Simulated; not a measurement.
## Convergence of NbAs2 with the k-point mesh

Method: DFT PBEsol, scalar-relativistic, plane waves, PAW.

```xyz
6
Lattice="4.6785 -1.6911 0.0000 4.6785 1.6911 0.0000 -3.8322 0.0000 6.7845" Properties=species:S:1:pos:R:3 pbc="T T T"
Nb    6.7345    0.0000    2.0652
Nb   -1.2097    0.0000    4.7193
As    1.2106    0.2266    0.1744
As    4.3142    0.2266    6.6101
As    4.0602   -0.0406    2.6649
As    1.4645   -0.0406    4.1195
```

```
plane-wave cutoff : 420 eV
occupation rule   : Gaussian smearing, 0.1 eV
spin treatment    : unpolarised
```

The atoms are held and the k-point mesh is swept. Energies are extrapolated to zero smearing and count from the reference run, 14×14×8. The cell isn't necessarily relaxed at this level. The meshes are Γ-centred. Pressure is positive in compression.

Times are rough; the reference took 3.5 min on 1 thread of Intel(R) Xeon(R) Platinum 8259CL CPU @ 2.50GHz (Skylake/Cascade Lake), with other jobs on the host, peak memory 1.6 GiB.

One run gave ΔE = 0.33 meV/atom and P = -0.33 GPa. Which k-point mesh did it use, of 1×1×1, 2×2×1, 4×4×2, 6×6×4, 8×8×4, 10×10×6, 12×12×6?

8×8×4. All runs:

| mesh | ΔE (meV/atom) | P (GPa) | largest change of a force component (eV/Å) | irreducible points | wall time (s) |
| --- | --- | --- | --- | --- | --- |
| 1×1×1 | 962 | 5.47 | 3.032 | 1 | 1.6 |
| 2×2×1 | 47.7 | -1.23 | 1.153 | 3 | 3.1 |
| 4×4×2 | 3.33 | -0.26 | 0.115 | 14 | 5.7 |
| 6×6×4 | -0.11 | -0.33 | 0.023 | 47 | 21 |
| 8×8×4 | 0.33 | -0.33 | 0.010 | 78 | 34 |
| 10×10×6 | 0.22 | -0.33 | 0.005 | 172 | 73 |
| 12×12×6 | -0.02 | -0.34 | 0.007 | 242 | 140 |
| 14×14×8 | 0.00 | -0.34 | 0.000 | 429 | 210 |

2 further runs of this set didn't finish or converge.